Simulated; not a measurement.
## TlI: from Born charge to LO–TO splitting and polaron coupling

Level of theory: DFT PBE+D3(BJ), scalar-relativistic, plane waves, PAW. Plane waves to 420 eV; Γ-centred k mesh 6×6×6; fixed occupations. No spin polarisation. Phonons by linear response, acoustic sum rule imposed.

Relaxed structure:
```cif
data_structure
_symmetry_space_group_name_H-M 'Pm-3m'
_symmetry_Int_Tables_number 221
_cell_length_a 4.1934
_cell_length_b 4.1934
_cell_length_c 4.1934
_cell_angle_alpha 90.000
_cell_angle_beta 90.000
_cell_angle_gamma 90.000
_cell_volume 73.74
loop_
_atom_site_label
_atom_site_type_symbol
_atom_site_symmetry_multiplicity
_atom_site_Wyckoff_symbol
_atom_site_fract_x
_atom_site_fract_y
_atom_site_fract_z
_atom_site_occupancy
Tl1 Tl 1 a 0.00000 0.00000 0.00000 1
I1 I 1 b 0.50000 0.50000 0.50000 1
```

Spin–orbit coupling is left out, which matters for heavy elements. The run warned that the force constants aren't converged on this k mesh, so the frequencies and all that is formed from them are rough.

Linear response gives ν_TO = 32.7 cm⁻¹, Born charges ±2.231 e (positive on Tl) and ε∞ = 7.090. The primitive cell holds 73.739 Å³, and the masses are 204.380 and 126.904 amu.

**Question.** Find ν_LO and the static dielectric constant.

**Answer.** The long-wave field adds a restoring force: ω_LO² − ω_TO² = Z*²e²/(ε_vac ε∞ μV). In these units ν_LO² − ν_TO² = 4.92064×10⁷ Z*²/(μ V ε∞) cm⁻², with μ = m₁m₂/(m₁ + m₂) = 78.291 amu: 5981 cm⁻². So ν_LO = √(32.7² + 5981) = 84.0 cm⁻¹, and the run gives 84.0. Lyddane–Sachs–Teller then gives ε0 = ε∞ (ν_LO/ν_TO)² = 46.82, against 46.81 in the run (it forms both from the same three quantities, so the match checks the arithmetic only). Between ν_TO and ν_LO the dielectric function is negative and an undamped crystal reflects fully: a reststrahlen band from 119.1 to 306.1 μm.

**Question.** What do the Clausius–Mossotti polarisability and the Szigeti charge come to?

**Answer.** With the Lorentz local field, α = (3V/4π)(ε∞ − 1)/(ε∞ + 2) = 11.79 Å³ for the pair, and e_S = 3Z*/(ε∞ + 2) = 0.74 e. The Born charge includes the electrons' response to the dipole's own local field, and e_S takes that enhancement out. The Lorentz field assumes point-like polarisable ions, a poor picture once ε∞ is this large, since the electron clouds then overlap or are shared, so both numbers are formal here.

**Question.** How strongly does a slow electron couple to the LO mode?

**Answer.** For one isotropic parabolic band, Fröhlich's constant is α_F = (1/ε∞ − 1/ε0) √(m* Ry/ħω_LO), with Ry = 13.606 eV, ħω_LO = 10.4 meV and m* in free-electron masses: α_F = 0.1197 × 36.15 × √m* = 4.33 √m*. The band mass isn't part of this run; for m* = 0.1, 0.3 and 1 it gives 1.37, 2.37, 4.33. In weak coupling the polaron lies α_F ħω_LO below the band edge (25 meV at m* = 0.3) with a mass m*(1 + α_F/6); past α_F of about 5 or 6 that expansion fails. A semilocal functional's ε∞ tends to be too large, which taken alone lowers α_F.

Cost: the PBE+D3(BJ) phonon run behind this needed 79 s on one thread (processor not recorded). Command: `dft run input.yaml --threads 1 --pin off --max-ram 1228MiB --backend cpu --events-out ev --progress --plain --runs-dir out`. The program was a development build.
